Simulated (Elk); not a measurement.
PbS under changes of volume

One of the cells (26.664 Å³/atom); the others are scaled copies at fixed shape and fractional positions:

```
CELL_PARAMETERS angstrom
2.07995 -5.99130 0.00000
2.07995 5.99130 0.00000
0.00000 0.00000 4.27932
ATOMIC_POSITIONS crystal
Pb 0.13056 0.86944 0.25000
Pb 0.86944 0.13056 0.75000
S 0.35480 0.64520 0.25000
S 0.64520 0.35480 0.75000
```

Measurements of this composition are mostly on another form, of space group No. 225.

| Property | Result |
| --- | --- |
| Program | Elk 11.2.3 (patched build) |
| Functional | PBEsol |
| Potentials or basis | APW+lo converged |
| rgkmax | 10 |
| k mesh | 7 × 7 × 6 |
| Occupations | fermi-dirac, width 0.05 eV |
| Spin | no spin polarisation |

| volume (Å³/atom) | energy over the lowest point (meV/atom) | gap on the mesh (eV) | largest force (eV/Å) |
| --- | --- | --- | --- |
| 25.064 | ? | ? | ? |
| 25.597 | 0.00 | 1.07 | 0.251 |
| 26.130 | 0.60 | 1.12 | 0.116 |
| 26.664 | 4.91 | 1.16 | 0.024 |
| 27.197 | 12.55 | 1.20 | 0.128 |
| 27.730 | 23.16 | 1.24 | 0.238 |
| 28.263 | 36.43 | 1.25 | 0.340 |

Q: What does the run at 25.064 Å³/atom give?

A: Energy over the lowest point 3.55 meV/atom; gap on the mesh 1.02 eV; largest force 0.396 eV/Å.

Worked out: A Birch-Murnaghan fit of order 3 (a polynomial in V^(-2/3)) to the other rows has its minimum at 25.78 Å³/atom with B0 = V·E''(V) = 58 GPa and B' = 4.4 at fixed shape and positions, which overstates the stiffness. It gives 3.55 meV/atom at 25.064 Å³/atom, against the run's 3.55. A parabola through the other rows of the gap, of slope 3.02 eV per unit of ln V there, extrapolates to 1.01 eV, against the run's 1.02.

Energies are extrapolated to zero smearing.

Caveats: spin-orbit coupling is left out, which as a rule narrows the gap of such compounds by several tenths of an eV; an odd mesh through Γ misses points on the zone boundary, where band edges often lie; forces at this basis size can be off by some per cent; some core charge leaks from the spheres.

Time and hardware: 7 timed runs behind this (PBEsol equation of state; inputs of 4 atoms) needed 2.6 to 2.9 min of wall time each (median 2.7 min), on 4 threads of AMD EPYC 9R45 (Zen 5). Launch command: `OMP_NUM_THREADS=4 elk`. The hosts were shared, so the times are rough.
